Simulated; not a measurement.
Does relaxation matter for the field gradients of BeS with oxygen replacing S?

Start: a supercell of BeS (zinc blende type, F-43m) built from an entry of the Crystallography Open Database (COD) (the entry's cell lengths or inner coordinates differ somewhat from later room-temperature determinations), with all atoms left at the host's positions.

```cif
data_Be27S26O
_symmetry_space_group_name_H-M 'F-43m'
_symmetry_Int_Tables_number 216
_cell_length_a 14.5500
_cell_length_b 14.5500
_cell_length_c 14.5500
_cell_angle_alpha 90.000
_cell_angle_beta 90.000
_cell_angle_gamma 90.000
loop_
_atom_site_label
_atom_site_type_symbol
_atom_site_symmetry_multiplicity
_atom_site_Wyckoff_symbol
_atom_site_fract_x
_atom_site_fract_y
_atom_site_fract_z
Be1 Be 16 e 0.4167 0.0833 0.4167
Be3 Be 24 g 0.7500 0.0833 0.7500
Be5 Be 48 h 0.7500 0.9167 0.5833
Be14 Be 4 d 0.7500 0.7500 0.7500
Be18 Be 16 e 0.0833 0.5833 0.9167
O O 4 a 0.5000 0.0000 0.5000
S29 S 48 h 0.6667 0.0000 0.6667
S32 S 16 e 0.8333 0.8333 0.6667
S36 S 16 e 0.1667 0.6667 0.8333
S42 S 24 f 0.0000 0.6667 0.0000
```

One atom of each set is listed; the run and its k-mesh use a cell of 54 atoms with edges of 10.29, 10.29, 10.29 Å.

All values are calculated (DFT, PBE, plane waves and PAW, scalar-relativistic, 420 eV cutoff, Γ-centred 2×2×2 k-points, Fermi–Dirac smearing 0.01 eV), not measured.

The largest force at the start is 1.8 eV/Å. Relaxing the ions at fixed cell moves them by 0.302 Å at most (atom 1, Be) and 0.086 Å rms.

| site | moved (Å) | first shell before | first shell after | V_zz before (10²¹ V/m²) | η before |
| --- | --- | --- | --- | --- | --- |
| Be1 | 0.302 | 1 O at 2.10 Å, 3 S at 2.10 Å | 1 O at 1.80 Å, 3 S at 2.17 Å | 0.27 | 0.00 |
| Be3 | 0.000 | 4 S at 2.10 Å | 4 S at 2.10–2.15 Å | <0.005 | – |
| O | 0.000 | 4 Be at 2.10 Å | 4 Be at 1.80 Å | 0.00 | – |
| S29 | 0.057 | 4 Be at 2.10 Å | 4 Be at 2.10–2.17 Å | 0.18 | 0.44 |
| S32 | 0.001 | 4 Be at 2.10 Å | 4 Be at 2.10 Å | 0.010 | 0.00 |
| S36 | 0.000 | 4 Be at 2.10 Å | 4 Be at 2.10 Å | <0.005 | – |
| S42 | 0.003 | 4 Be at 2.10 Å | 4 Be at 2.10–2.11 Å | -0.016 | 0.72 |

**Question.** How do the gradients change?

**Answer.** 

```csv
site,V_zz after,η after,change of V_zz
Be1,-0.095,0.00,-0.36
Be3,-0.074,0.11,-0.07
O,0.00,–,0.00
S29,2.25,0.38,+2.07
S32,-0.16,0.00,-0.17
S36,-0.20,0.00,-0.20
S42,0.048,0.52,–
```

The largest change of V_zz along a kept axis is on S29, from 0.18 to 2.25. On S29 V_xx and V_yy change places (or their axes turn by over 50°), so the two values of η hide a larger change. V_zz changes sign on Be1 (same axis). On S42 the largest principal value lies along another axis in the second run, so the two V_zz can't be compared directly. Other sites with |V_zz| of 0.02 or less aren't listed.

The defect repeats with the cell of 54 atoms, so it feels its images: sites between two images don't show the values beside a lone defect, and zeros or small values of η there can come from the images' arrangement.
Before: The neighbours have not yet relaxed around the defect (largest force 1.8 eV/Å), so a real crystal will differ.
After: The relaxation keeps the site symmetry -43m of the start, so the impurity can't leave its site; a start off the site could end lower.

Time and hardware: of two timed runs behind this (inputs of 54 atoms), the shorter needed 47 s of wall time and the longer 2.1 min, on one thread of Arm Neoverse V1. Launch command: `dft run input.yaml --threads 1 --pin off --max-ram 3072MiB --backend cpu --events-out ev --progress --plain --runs-dir out`. The machines were shared, so the times are rough. The program was a development build.
